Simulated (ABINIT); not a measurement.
The system is CeAs.

```
CELL_PARAMETERS angstrom
0.00000 3.03000 3.03000
3.03000 0.00000 3.03000
3.03000 3.03000 0.00000
ATOMIC_POSITIONS crystal
Ce 0.00000 0.00000 0.00000
As 0.50000 0.50000 0.50000
```

- Program: ABINIT 10.8.3 (patched build)
- Task: relaxation of cell and atoms
- Functional: PBEsol
- Potentials or basis: JTH PAW PBE v2.0
- Cutoff: 544 eV
- k mesh: 6 × 6 × 6
- Occupations: fermi-dirac, width 0.05 eV
- Spin: collinear spin, ferromagnetic start
- Starting moments: [1.0, 0.0] μB

At the start: pressure -6.0 GPa; volume 27.82 Å³/atom.

Q: Where does the relaxation end?

A: Over 5 steps the energy falls by 49.9 meV/atom and the volume is 25.37 Å³/atom (-8.8 %); space group Fm-3m (No. 225, to 0.05 Å); moment 0.00 μB per cell.

The path:
```tsv
step	energy change (eV)	largest force (eV/Å)	pressure (GPa)	volume (Å³)
1	0.0000	0.0000	-6.00	55.64
2	-0.0349	0.0000	-5.01	54.62
3	-0.0981	0.0000	0.97	50.16
4	-0.0998	0.0000	-0.11	50.81
5	-0.0998	0.0000	0.00	50.75
```

Final structure:
```yaml
crystal:
  lattice:
    - [0.00000, 2.93853, 2.93853]
    - [2.93853, 0.00000, 2.93853]
    - [2.93853, 2.93853, 0.00000]
  atoms:
    - { symbol: Ce, position: [0.00000, 0.00000, 0.00000] }
    - { symbol: As, position: [0.50000, 0.50000, 0.50000] }
```

Caveat: Libxc's GGAs can fail where the two spin gradients oppose each other; the magnetic or orbital state may not be the lowest; small starting moments can end in a higher magnetic state in this program; the PAW data sets were made with another functional, which shifts forces and pressure a little; without U or exact exchange the f levels are misplaced, which can close gaps and shift moments and volumes.

The PBEsol cell relaxation behind this (2 atoms in its input) took 12 min on one thread of Arm Neoverse V1. Launch command: `abinit run.abi > log 2>&1`. The host was shared, so the time is rough.
